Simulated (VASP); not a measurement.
The system is AlGaP2.

```xyz
4
Lattice="3.8655 0.0000 0.0000 0.0000 3.8655 0.0000 0.0000 0.0000 5.4556" Properties=species:S:1:pos:R:3 pbc="T T T"
Al    1.9327    1.9327    2.7278
Ga    0.0000    0.0000    0.0000
P     0.0000    1.9327    1.3660
P     1.9327    0.0000    4.0896
```

The cell comes from a database or a generator and needn't be the stable form of this composition.

```yaml
Program: VASP 6.6.1
Task: relaxation of cell and atoms
Functional: PBE
Potentials_or_basis: VASP PAW PBE potentials, release 64 (Al, Ga_d, P)
Cutoff: 600 eV
k_mesh: 8 × 8 × 6
Occupations: gaussian, width 0.02 eV
Spin: no spin polarisation
```

At the start: pressure 2.0 GPa; volume 20.38 Å³/atom.

Problem. Where does the relaxation end?

Solution. Over 7 steps the energy falls by 3.1 meV/atom and the volume is 20.86 Å³/atom (+2.4 %); space group P-4m2 (No. 115, to 0.05 Å).

The path:
```csv
step,energy change (eV),largest force (eV/Å),pressure (GPa),volume (Å³)
1,0.0000,0.0572,1.99,81.52
2,-0.0090,0.0328,-0.89,84.54
3,-0.0121,0.0400,-0.10,83.49
4,-0.0121,0.0405,0.14,83.41
5,-0.0121,0.0405,-0.01,83.45
6,-0.0122,0.0144,0.01,83.45
7,-0.0123,0.0013,0.03,83.45
```

Final structure:
```cif
data_structure
_symmetry_space_group_name_H-M 'P 1'
_symmetry_Int_Tables_number 1
_cell_length_a 3.8949
_cell_length_b 3.8949
_cell_length_c 5.5007
_cell_angle_alpha 90.000
_cell_angle_beta 90.000
_cell_angle_gamma 90.000
_cell_volume 83.45
loop_
_atom_site_label
_atom_site_type_symbol
_atom_site_fract_x
_atom_site_fract_y
_atom_site_fract_z
_atom_site_occupancy
Al1 Al 0.50000 0.50000 0.50000 1
Ga1 Ga 0.00000 0.00000 0.00000 1
P1 P 0.00000 0.50000 0.25123 1
P2 P 0.50000 0.00000 0.74877 1
```

The PBE cell relaxation behind this (4 atoms in its input) needed 5.5 min (wall time) on one MPI rank of Intel Xeon Platinum 8488C (Sapphire Rapids). Launch command: `mpirun -np 1 vasp_std > vasp.out`. The host was shared with other jobs, which can slow a run.
